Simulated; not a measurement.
**SiP2O7: a ladder of calculations**

Cell of run 1: a computed structure from the Materials Project (it need not be an observed phase), taken as it stands.

Space group P6_3/m (No. 176); a = 4.7133, c = 11.9971 Å, γ = 120.00°.

| site | Wyckoff | site symmetry | x | y | z |
| --- | --- | --- | --- | --- | --- |
| Si | 2b | -3.. | 0.0000 | 0.0000 | 0.5000 |
| P | 4f | 3.. | 0.6667 | 0.3333 | 0.3798 |
| O7 | 12i | 1 | 0.2653 | 0.3303 | 0.5861 |
| O11 | 2d | -6.. | 0.6667 | 0.3333 | 0.2500 |

One atom of each set is listed.

Relaxed positions (PBE, cell held):

Si (0.0000, 0.0000, 0.5000)
P (0.6667, 0.3333, 0.3804)
O7 (0.2731, 0.3285, 0.5867)
O11 (0.6667, 0.3333, 0.2500)

All runs are DFT with the program (plane waves and PAW, scalar-relativistic unless spin–orbit coupling is named, Γ-centred meshes, Fermi–Dirac smearing where given) in this cell.

Run 1: PBE, gradients read without the response of the cores, atoms as given; 420 eV, 6×6×2 k-points, smearing 0.02 eV.
Run 2: PBE, gradients read without the response of the cores, atoms relaxed; 420 eV, 6×6×2 k-points, smearing 0.02 eV.
Run 3: r2SCAN, gradients read without the response of the cores, at the relaxed atoms; 500 eV, 6×6×2 k-points, smearing 0.02 eV.

| run | Si V_zz (η) | P V_zz (η) | O7 V_zz (η) | O11 V_zz (η) |
| --- | --- | --- | --- | --- |
| 1 | 0.19 (0.00) | 4.25 (0.00) | 12.37 (0.25) | 16.31 (0.00) |
| 2 | ? | ? | ? | ? |
| 3 | 0.18 (0.00) | 4.40 (0.00) | 12.74 (0.30) | 16.88 (0.00) |

V_zz in 10²¹ V/m².

(1) Estimate the row of run 2.

Answers

(1) Si: 0.17 (0.00); P: 4.21 (0.00); O7: 12.53 (0.30); O11: 16.58 (0.00). It lies nearest to run 3, from whose tensors on these sites it differs by 0.30 at most (largest principal value of the difference, on O11). Taken one at a time, the positions of the atoms (as given or relaxed) move the tensors on these sites by up to 0.75 (largest principal value of the change, on O7), the functional (r2SCAN with its higher cutoff) by 0.30 (O11).

In runs 1, 3 the atoms aren't at the calculated equilibrium (largest force 0.67, 0.47 eV/Å). The cell isn't the equilibrium one in run 1 (calculated pressure 8 GPa), and the entry's cell may itself be off.

Run times: 3 timed runs behind this (inputs of 20 atoms) took 17 to 57 s of wall time each, on one thread of Intel Xeon Platinum 8488C (Sapphire Rapids). Launch command: `dft run input.yaml --threads 1 --pin off --max-ram 3072MiB --backend cpu --events-out ev --progress --plain --runs-dir out`. The hosts were shared, and the program was a development build.
